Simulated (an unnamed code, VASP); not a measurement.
# Cross-check of TiO2 (Anatase) between VASP and the unnamed code, part 2 of 2

One calculation is typed for both programs; each brings its own data sets. How far apart do they land? The cell is taken from a series of runs on this material, whose earlier steps may have relaxed, scaled, displaced or heated it; both programs get it as it stands.

VASP 6.6.1 and the unnamed code.

So far: The starting structure; the unnamed code: single point, PBEsol; VASP: single point, PBEsol; Differences.

### 5. VASP: single point, r2SCAN

Level of this step: r2SCAN, no spin polarisation; plane waves and PAW (Ti_sv, O) (VASP).

With cell and atoms fixed, the geometry can't cause a difference; cores, projectors, grids and the points listed under the comparison can.

INCAR reads:

```
SYSTEM = TiO2
PREC = Accurate
ENCUT = 580
EDIFF = 1E-06
NELM = 120
ISMEAR = 0
SIGMA = 0.01
LREAL = .FALSE.
ALGO = Normal
METAGGA = R2SCAN
LASPH = .TRUE.
NBANDS = 30
LORBIT = 11
LWAVE = .FALSE.
LCHARG = .FALSE.
ISIF = 2
GGA_COMPAT = .FALSE.
EFERMI = MIDGAP
LMIXTAU = .TRUE.
KPAR = 2
```

POSCAR reads:

```
TiO2
1.0
   -1.8921000000      1.8921000000      4.7573000000
    1.8921000000     -1.8921000000      4.7573000000
    1.8921000000      1.8921000000     -4.7573000000
Ti O
2 4
Direct
    0.7500000000      0.2500000000      0.5000000000
    0.0000000000      0.0000000000      0.0000000000
    0.7919000000      0.7919000000      0.0000000000
    0.5419000000      0.0419000000      0.5000000000
    0.9581000000      0.4581000000      0.5000000000
    0.2081000000      0.2081000000      0.0000000000
```

KPOINTS reads:

```
Automatic mesh
0
Gamma
8 8 8
0 0 0
```

The projector-augmented-wave data sets are Ti_sv and O (PBE family, release 64).

Started as:

```
$ mpirun -np 2 vasp_std
```

Numbers of over 12 decimals in the logs are rounded to 6 here.

What it wrote:

```text
[banner, memory and clock lines left out]
running    2 mpi-ranks, on    1 nodes
[...]
[... a notice as in an earlier step ...]

 LDA part: xc-table for (None), standard interpolation
 POSCAR, INCAR and KPOINTS ok, starting setup
[...]
entering main loop
       N       E                     dE             d eps       ncg     rms          rms(c)
DAV:   1     0.701368916955E+03    0.70137E+03   -0.26714E+04  3540   0.205E+03
DAV:   2     0.188428698910E+02   -0.68253E+03   -0.65250E+03  3828   0.586E+02
DAV:   3    -0.956873092220E+02   -0.11453E+03   -0.11236E+03  5248   0.219E+02
DAV:   4    -0.101650239607E+03   -0.59629E+01   -0.59537E+01  5302   0.496E+01
[...]
DAV:  19    -0.698638147469E+02    0.19464E-05   -0.17407E-06  2178   0.133E-02    0.132E-03
DAV:  20    -0.698638160913E+02   -0.13444E-05   -0.79314E-07  1788   0.885E-03    0.123E-03
DAV:  21    -0.698638161333E+02   -0.41950E-07   -0.33615E-07  1770   0.560E-03
   1 F= -.69863816E+02 E0= -.69863816E+02  d E =0.000000E+00
```

From OUTCAR (step 5):

```text
  Total        0.5774473      0.5774473      0.8928959      0.0000000     -0.0000000      0.0000000
  in kB       13.5804512     13.5804512     20.9991971      0.0000000     -0.0000000      0.0000000
  external PRESSURE =      16.0533665 kB  Pullay stress =       0.0000000 kB

 POSITION                                       TOTAL-FORCE (eV/Angst)
 -----------------------------------------------------------------------------------
      0.00000      1.89210      2.37865        -0.000000     -0.000000      0.000000
      0.00000      0.00000      0.00000        -0.000000     -0.000000     -0.000000
      0.00000      0.00000      7.53461         0.000000     -0.000000     -0.038587
      0.00000      1.89210      0.39866        -0.000000      0.000000     -0.038587
      0.00000      1.89210      4.35864        -0.000000      0.000000      0.038587
      0.00000      0.00000      1.97999         0.000000     -0.000000      0.038587
 -----------------------------------------------------------------------------------
    total drift:                                0.000000     -0.000000     -0.000000

  FREE ENERGIE OF THE ION-ELECTRON SYSTEM (eV)
  ---------------------------------------------------
  free  energy   TOTEN  =       -69.8638161333 eV

  energy  without entropy=      -69.8638161333  energy(sigma->0) =      -69.86381613

[... 1 part as in an earlier step ...]

[... 2 further parts left out ...]
[key lines of the parts left out:]
E-fermi :   4.2976
```

The run ends at a pressure of 1.61 GPa, with forces up to 0.039 eV/Å.

### 6. The unnamed code: single point, r2SCAN

The same cell, functional and mesh now go to the unnamed code, which takes its cutoff from its data sets.

The cell is taken from a series of runs on this material, whose earlier steps may have relaxed, scaled, displaced or heated it; both programs get it as it stands.

input.yaml reads:

```yaml
crystal:
  lattice:
    - [-1.8921, 1.8921, 4.7573]
    - [1.8921, -1.8921, 4.7573]
    - [1.8921, 1.8921, -4.7573]
  atoms:
    - { symbol: Ti, position: [0.75, 0.25, 0.5] }
    - { symbol: Ti, position: [0.0, 0.0, 0.0] }
    - { symbol: O, position: [0.7919, 0.7919, 0.0] }
    - { symbol: O, position: [0.5419, 0.0419, 0.5] }
    - { symbol: O, position: [0.9581, 0.4581, 0.5] }
    - { symbol: O, position: [0.2081, 0.2081, 0.0] }
kpoints:
  mp_grid: { grid: [8, 8, 8] }
scf:
  occupations: { method: fixed }
hamiltonian:
  xc: r2scan
  pseudopotentials: { kind: paw }
output:
  optics:
    e_range: [0, 20]
    de: 0.05
    sigma: 0.1
    nscf_kmesh: { grid: [10, 10, 10] }
    bands: { spectra_wanted_up_to: 20 }
```

Started as:

```
$ dft run input.yaml --threads 4 --pin off --max-ram 8192MiB --backend cpu --events-out ev --progress --plain --runs-dir out
```

What it wrote:

```text
[...]
Crystal: 6 atoms, lattice volume = 68.125 Å³
Basis set: ecut = 500 eV, 1693 PW (Γ), FFT grids on a1+a3, a2+a3, a3, exchange–correlation on 120×120×160 points (64 copies of the dense FFT grid, shifted against one another)
Bands: 30, of which v1, the nominal top of the filled ones, is band 24 counted from 1 (23 counted from 0)
Symmetry: 16 space group operations
[...]
k-points: 59 of 512
[...]
--- Band table (eV; the first three rows and the last of 59) ---
  k-point 0: bands = [... 20 lower, 6.1921, 6.1921, 6.4753, 6.4753, 9.4725, 10.2115, 11.3647, 11.3647, ... 2 higher]
  k-point 1: bands = [... 20 lower, 5.8507, 5.8567, 6.2195, 6.6419, 10.0666, 10.2940, 10.7852, 11.1194, ... 2 higher]
  k-point 2: bands = [... 20 lower, 5.0613, 5.9851, 6.3344, 6.7104, 10.3352, 10.4710, 10.8739, 11.0859, ... 2 higher]
  k-point 58: bands = [... 20 lower, 5.6674, 5.6674, 6.8321, 6.8321, 9.8295, 9.8295, 11.1444, 11.1444, ... 2 higher]
[key lines of the parts left out:]
SCF converged after 10 iterations
Free energy (F): -7292.661843 eV
Fermi energy:    6.925165 eV
```

Elapsed: 2.1 min, on 4 threads of AMD EPYC 7R43 (Zen 3), shared host; peak memory 2.2 GiB.

### 7. Differences

What differs besides the data sets and the points named for the pairs above, as far as they apply: VASP keeps PBE cores, the unnamed code makes them for the functional; the cutoff is 500 eV in the unnamed code and 580 eV in VASP; in our runs with r2SCAN, forces from VASP's data set Ti_sv part from the unnamed code's all-electron ones, so neither program is the reference here. Total energies have different zeros and are not compared.

The two programs side by side:

```tsv
quantity	unnamed code	VASP	difference
gap on the k mesh (eV)	2.547	2.570	-0.022
```

A gap on the mesh is an upper bound, since the band edges may lie between its points.

### 8. What came out

```
difference in gap on the k mesh (single point, PBEsol) : 0.024 eV
difference in gap on the k mesh (single point, r2SCAN) : -0.022 eV
```

What this shows: The difference in gap on the k mesh is 0.024 eV (single point, PBEsol), within the 0.08 eV picked in this series as the mark of a large difference. Such differences can come from data sets, numerical settings and the points named under the comparisons, not from the functional's error against experiment.

[Lines on the potential files, build, host, timing and source positions are cut from VASP's logs without a mark.]

[Logs are printed without paths, hosts, clocks, repeated set-up lines and the standing remarks that a program may print on its own settings, such as how far it seeks lower states.]

[Hosts, paths, dates, database ids (printed as entryN), source tags and the programs' standing remarks are cut or masked in the printed files.]

[VASP runs that did not converge can be left out without a line of their own.]
